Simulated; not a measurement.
## Response of BAs to small distortions

```xyz
2
Lattice="0.0000 2.3885 2.3885 2.3885 0.0000 2.3885 2.3885 2.3885 0.0000" Properties=species:S:1:pos:R:3 pbc="T T T"
B     0.0000    0.0000    0.0000
As    3.5827    3.5827    3.5827
```

Atom numbers follow the list: B1, As2.

The cell comes from COD entry 9008833, which wasn't checked; take it as a given geometry.

All numbers below come from DFT, LDA, all-electron PAW with datasets made for the crystal, scalar-relativistic.

Settings: a Γ-centred 15×15×15 k mesh, Fermi–Dirac smearing of 0.03 eV, cutoff 260 eV (chosen by the program for this cell), no spin polarisation.

The unchanged cell is at -3.92 GPa.

Semilocal functionals give too small gaps.

x, y and z are the Cartesian axes of the cell as listed; fractional coordinates follow a strain, and an engineering shear is twice the off-diagonal strain component.

Vzz stands for the principal value of largest size of the field-gradient tensor, whatever its axis.

**Question.** One change gave: energy change +2 meV/atom; stress change (xx, yy, zz, yz, xz, xy) 0.06, 0.06, 0.06, -1.61, -1.61, -1.61 GPa, compression positive; change of the force on As2 (0.060, 0.060, 0.060) eV/Å; Vzz in 10²¹ V/m²: B1 0 → 0.11 (η = 0.00), As2 0 → 1.20 (η = 0.00); gap on the k mesh 1.13 → 1.11 eV. Which change was it?
A. equal xy, yz and zx engineering shear strains of +1 %
B. equal xy, yz and zx engineering shear strains of +3 %
C. equal xy, yz and zx engineering shear strains of +2 %
D. equal xy, yz and zx engineering shear strains of -2 %
E. equal xy, yz and zx engineering shear strains of -1 %
F. equal xy, yz and zx engineering shear strains of -3 %

**Answer.** A. For equal xy, yz and zx engineering shear strains of -3 %: energy change +19 meV/atom; stress change (xx, yy, zz, yz, xz, xy) 0.53, 0.53, 0.53, 5.17, 5.17, 5.17 GPa, compression positive; change of the force on B1 (0.248, 0.248, 0.248) eV/Å; Vzz in 10²¹ V/m²: B1 0 → -0.32 (η = 0.00), As2 0 → -3.80 (η = 0.00); gap on the k mesh 1.13 → 1.06 eV. For equal xy, yz and zx engineering shear strains of -1 %: energy change +2 meV/atom; stress change (xx, yy, zz, yz, xz, xy) 0.06, 0.06, 0.06, 1.66, 1.66, 1.66 GPa, compression positive; change of the force on B1 (0.071, 0.071, 0.071) eV/Å; Vzz in 10²¹ V/m²: B1 0 → -0.11 (η = 0.00), As2 0 → -1.23 (η = 0.00); gap on the k mesh 1.13 → 1.11 eV. For equal xy, yz and zx engineering shear strains of +2 %: energy change +8 meV/atom; stress change (xx, yy, zz, yz, xz, xy) 0.22, 0.22, 0.22, -3.16, -3.16, -3.16 GPa, compression positive; change of the force on As2 (0.110, 0.110, 0.110) eV/Å; Vzz in 10²¹ V/m²: B1 0 → 0.22 (η = 0.00), As2 0 → 2.36 (η = 0.00); gap on the k mesh 1.13 → 1.09 eV. For equal xy, yz and zx engineering shear strains of -2 %: energy change +8 meV/atom; stress change (xx, yy, zz, yz, xz, xy) 0.23, 0.23, 0.23, 3.38, 3.38, 3.38 GPa, compression positive; change of the force on B1 (0.153, 0.153, 0.153) eV/Å; Vzz in 10²¹ V/m²: B1 0 → -0.21 (η = 0.00), As2 0 → -2.50 (η = 0.00); gap on the k mesh 1.13 → 1.09 eV. For equal xy, yz and zx engineering shear strains of +3 %: energy change +18 meV/atom; stress change (xx, yy, zz, yz, xz, xy) 0.49, 0.49, 0.49, -4.67, -4.67, -4.67 GPa, compression positive; change of the force on B1 (-0.150, -0.150, -0.150) eV/Å; Vzz in 10²¹ V/m²: B1 0 → 0.32 (η = 0.00), As2 0 → 3.49 (η = 0.00); gap on the k mesh 1.13 → 1.04 eV.

Run times: 7 timed runs behind this (inputs of 2 atoms) needed 7.6 to 21 s of wall time each (median 20 s), on one thread of Arm Neoverse V2 or Intel Xeon 6975P-C (Granite Rapids). Launch command: `dft run input.yaml --threads 1 --pin off --max-ram 3072MiB --backend cpu --events-out ev --progress --plain --runs-dir out`. The hosts were shared with other jobs. The program was a development build.
